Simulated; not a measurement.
Cu₂O films: biaxial stress and wafer bow

Plane-wave DFT, PBEsol, scalar-relativistic PAW potentials, cutoff 420 eV, no spin-orbit coupling; no spin polarisation. Cu₂O in space group Pn-3m, strained equally along a and b of the conventional cell, with c and the atoms relaxed within the symmetry (a film with c along the normal). Stress is the in-plane mean, tension positive.

```tsv
strain (%)	stress (GPa)	E − E(0) (meV/atom)
-3.0	?	3.4
-2.0	-0.96	1.5
-1.0	-0.48	0.4
+0.0	0.00	0.0
+1.0	0.48	0.4
+2.0	0.97	1.5
+3.0	1.45	3.4
```

Fit the stress, get the biaxial modulus and predict the missing row.

A parabola through the given rows is σ = 0.00 + 0.482 ε +0.0007 ε² GPa (ε in %), so M = dσ/dε = 48 GPa at zero. It predicts -1.44 GPa at -3.0 %; the run gave -1.42 GPa. The miss is 0.02 GPa, so the fit holds even one step beyond its range. The energies check it: E/V = Mε² at small strain, and a cubic fit with V = 12.55 Å³/atom gives M = 48 GPa, in agreement.

How much does a 50 nm film at -0.3 % strain bow a 300 mm Si(001) wafer 775 μm thick?

The fit, without its small constant, gives σ = -0.14 GPa. Stoney's formula, κ = 6σt_f/(M_s t_s²) with M_s = 180.5 GPa for Si(001) (literature), gives |κ| = 0.39×10⁻³ m⁻¹ and a bow κr²/2 = 4.4 μm at r = 150 mm, with the film side convex (compression pushes the centre up). This assumes a single-crystal or fully textured, unrelaxed film at 0 K.

Cost: about 15 core-minutes for the runs cited, on Arm Neoverse V1 (shared hosts).

Cu₂O responds almost linearly to in-plane strain in both tension and compression, and its biaxial modulus of 48 GPa is low for an oxide. The reason lies in how the lattice deforms. With c free to relax, equal strain along a and b is largely a tetragonal shear, with only a modest change in volume. Cuprite resists such shear weakly because it consists of two interpenetrating networks of corner-sharing OCu₄ tetrahedra joined by linear O–Cu–O links. The strain can be taken up mainly by bending the angles at oxygen, which costs much less than stretching the Cu–O bonds. The small modulus therefore doesn't imply weak Cu–O bonding or easy hydrostatic compression.

The slight difference between tensile and compressive stress is too small to support a claim about anharmonic stiffening. Inversion symmetry at copper keeps the O–Cu–O links straight throughout, so the smooth curve doesn't show that the strained film is stable against symmetry-lowering shear or rotation of the tetrahedra, which could relieve further stress.
